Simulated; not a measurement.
Crystal: CuO.

```xyz
4
Lattice="2.8795 0.0000 0.0000 0.0391 2.8793 0.0000 0.0175 0.0172 5.1763" Properties=species:S:1:pos:R:3 pbc="T T T"
Cu    0.0195    1.4396    0.0000
Cu    1.4485    0.0086    2.5882
O     2.8881    0.0177    3.8817
O     0.0479    2.8788    1.2947
```

The cell comes from a database or a generator and needn't be the stable form of this composition.

Base run:

```yaml
Program: an electronic-structure code
Functional: LDA
Potentials_or_basis: built-in PAW
Cutoff: 420 eV
Density_cutoff: 1680 eV
k_mesh: 9 × 9 × 5
Occupations: fermi-dirac, width 0.05 eV
Spin: no spin polarisation
```

Its results: band gap on the k mesh none (metal or under the smearing width); pressure -8.5 GPa; largest force 0.015 eV/Å.

Task: After a change of settings the same cell gave: band gap on the k mesh none (metal or under the smearing width); pressure -2.0 GPa; largest force 0.013 eV/Å. Which change was it?
A. functional from LDA to r2SCAN; cutoff from 420 eV to 500 eV; density cutoff from 1680 eV to 2000 eV
B. hubbard terms from none to Cu d U = 4.5 eV; hubbard projectors from none to ortho-atomic (the default)
C. functional from LDA to PBEsol

Result: C.

PBEsol binds less tightly than LDA, so the same cell stands under more pressure.

Caveats: the run has no spin polarisation; semilocal functionals often make such compounds metallic where correlation or magnetic order opens a gap, which also shifts bond lengths; the PAW data sets come from PBE, with cores solved anew for the run's functional, which leaves a small shift of forces and pressure.

Not every run made on this cell is shown here.

Timing: 6 timed runs behind this (inputs of 4 atoms) took 11 s to 2 min of wall time each (median 21 s), on 1 to 2 threads of various AMD EPYC, Arm Neoverse and Intel Xeon processors, plus one NVIDIA H100 GPU for 2 of the runs. Among them: LDA band structure, 11 s on 2 threads; LDA+U band structure, 14 s on 2 threads; PBEsol band structure, 16 s on one thread; r2SCAN band structure, 25 s on 2 threads. Each time covers all that its run computed. The hosts were shared, so the times are rough. The program was a development build.
